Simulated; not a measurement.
# Run record: phonons of RbCl (Pm-3m)

Level of theory: PBEsol, PAW on the program's default frozen-core files (fitted under PBE), scalar-relativistic.

The cell comes from a PAW relaxation under the same functional.

Command line:

```sh
dft run input.yaml --threads 1 --pin off --max-ram 3072MiB --backend cpu --events-out ev --progress --plain --runs-dir out
```

Input file:

```yaml
crystal:
  lattice:
    - [3.8863883491, 0.0, 0.0]
    - [0.0, 3.8863883491, 0.0]
    - [0.0, 0.0, 3.8863883491]
  atoms:
    - { symbol: Rb, position: [0.0, 0.0, 0.0] }
    - { symbol: Cl, position: [0.5, 0.5, 0.5] }
kpoints:
  mp_grid: { grid: [6, 6, 6] }
scf:
  occupations: { method: fixed }
hamiltonian:
  xc: pbesol
  pseudopotentials: { kind: paw }
phonons:
  qmesh: [2, 2, 2]
  qpath:
    path:
      - [0.0, 0.0, 0.0]
      - [0.0, 0.5, 0.0]
      - [0.5, 0.5, 0.0]
      - [0.0, 0.0, 0.0]
      - [0.5, 0.5, 0.5]
      - [0.0, 0.5, 0.0]
      - [0.5, 0.5, 0.5]
      - [0.5, 0.5, 0.0]
    npoints: 6
  temperatures: { t_min: 0, t_max: 1000, t_step: 100 }
  amplitude: 0.002
```

The program printed:

```
Warning: RAYON_NUM_THREADS=1 ignored (pool sized by the plan → 1); use --threads N
Engine: dft, aarch64-unknown-linux-gnu
Pseudopotentials: kind: paw
Pseudopotential: Rb, paw, valence charge 9, recommended cutoff 420 eV (normal), Rb.paw
Pseudopotential: Cl, paw, valence charge 7, recommended cutoff 420 eV (normal), Cl.paw
Functional definition: PBEsol
  exchange = pbesol_x
  correlation = pbesol_c
Crystal: 4 atoms, lattice volume = 117.400 Å³
Basis set: ecut = 420 eV, 2321 PW (Γ), FFT grids on a1, a2, a2+a3, exchange–correlation on 54×80×80 points (8 copies of the dense FFT grid, shifted against one another)
Bands: 20, of which v1, the nominal top of the filled ones, is band 16 counted from 1 (15 counted from 0)
Symmetry: 32 space group operations
k-points: 24 of 108
Non-local potential: Rb, projectors of the file, l = 0: 3, l = 1: 2, l = 2: 2
Non-local potential: Cl, projectors of the file, l = 0: 2, l = 1: 2, l = 2: 2
PAW form: soft (Blöchl's): semilocal exchange-correlation on the pseudo side does not see the compensation charge
[... 168 lines left out ...]
  symmetry images taken by strict's conditions (phonons.symmetry_images: auto; settled by no image being taken that strict refuses)
  supercell 2 (2 cells, vectors [1, 0, 0], [0, 1, 0], [0, 0, 2] in multiples of the cell's): 2 displaced members by 0.002 Å; free energy -8563.229569 eV; taken off its force constants: by the sum rule 1.2e-4, by the ...
  symmetry images taken by strict's conditions (phonons.symmetry_images: auto; settled by no image being taken that strict refuses)
  supercell 3 (2 cells, vectors [0, 1, -1], [-1, 1, 0], [0, 0, 2] in multiples of the cell's): 2 displaced members by 0.002 Å; free energy -8563.229569 eV; taken off its force constants: by the sum rule 3.3e-4, by the ...
  symmetry images taken by strict's conditions (phonons.symmetry_images: auto; settled by no image being taken that strict refuses)
  q = [0.0000, 0.0000, 0.0000] (star 1, supercell 1; hermiticity 0.00e0, symmetrization 3.57e-6): -0.00 -0.00 0.00 100.22 100.22 100.22
  q = [0.0000, 0.0000, -0.5000] (star 3, supercell 2; hermiticity 1.43e-16, symmetrization 9.94e-17): 49.53 49.53 85.99 85.99 106.13 154.76
  q = [0.0000, -0.5000, -0.5000] (star 3, supercell 1; hermiticity 9.62e-17, symmetrization 5.83e-16): 44.46 76.85 77.10 77.10 130.57 130.57
  q = [-0.5000, -0.5000, -0.5000] (star 1, supercell 3; hermiticity 9.68e-17, symmetrization 7.25e-16): 78.19 78.19 78.19 128.01 128.01 128.01
  joined force constants: q→R imaginary residual 1.06e-17
  density of states and harmonic sums: on the 16×16×16 q-mesh, interpolated from the force constants of a 2×2×2 supercell (with the dipole–dipole term)
  largest difference from the sums on the solved wave vectors: F 8.04e-2 eV, S 1.13e-4 and C_V 3.22e-5 eV/K
```

The calculation finished and met its thresholds.

**Phonons on the q mesh**

Harmonic phonons of a crystal by Kohn-Sham DFT at the given cell, standard atomic masses, acoustic sum rule imposed; negative wavenumbers are unstable modes; one row a degenerate set, branches counted upwards.

| Property | Result |
| --- | --- |
| Unstable phonons | no |

```tsv
point	q a (r.l.u.)	q b (r.l.u.)	q c (r.l.u.)	branch	phonon wavenumber (cm⁻¹)	degeneracy
Gamma	0	0	0	4	100.2	3
X	0.5	0	0	1	49.5	2
X	0.5	0	0	3	86	2
X	0.5	0	0	5	106.1	1
X	0.5	0	0	6	154.8	1
M	0.5	0.5	0	1	44.5	1
M	0.5	0.5	0	2	76.8	1
M	0.5	0.5	0	3	77.1	2
M	0.5	0.5	0	5	130.6	2
R	0.5	0.5	0.5	1	78.2	3
R	0.5	0.5	0.5	4	128	3
```

**Zone-centre phonons**

Optical zone-centre levels upwards with Mulliken labels, activity, and the element with most of the kinetic energy.

* Point group: m-3m

```csv
number,phonon wavenumber (cm⁻¹),label,infrared,raman,lead element
1,100.2,T1u,yes,no,Cl
```

### Field response

Linear response of an insulating crystal by Kohn-Sham DFT to a field and to zone-centre displacements, local fields included; Born charges neutralised; LO modes for wave vectors along x and z; Cartesian axes as in the input.

```
Dielectric electronic (x, y, z)   : 2.749, 2.749, 2.749
Highest phonon with field along x : 169.3 cm⁻¹
Highest phonon with field along z : 169.3 cm⁻¹
Highest phonon without field      : 100.2 cm⁻¹
```

| atom | born charge xx (e) | born charge yy (e) | born charge zz (e) |
| --- | --- | --- | --- |
| Rb1 | 1.236 | 1.236 | 1.236 |
| Cl2 | -1.236 | -1.236 | -1.236 |

Keep in mind: frozen-core PAW files fitted under PBE, their cores solved anew for the functional of the run; no LO-TO term at the zone centre.

It took 40 s on 1 thread of Arm Neoverse V2 (shared host), peak memory 0.43 GiB.
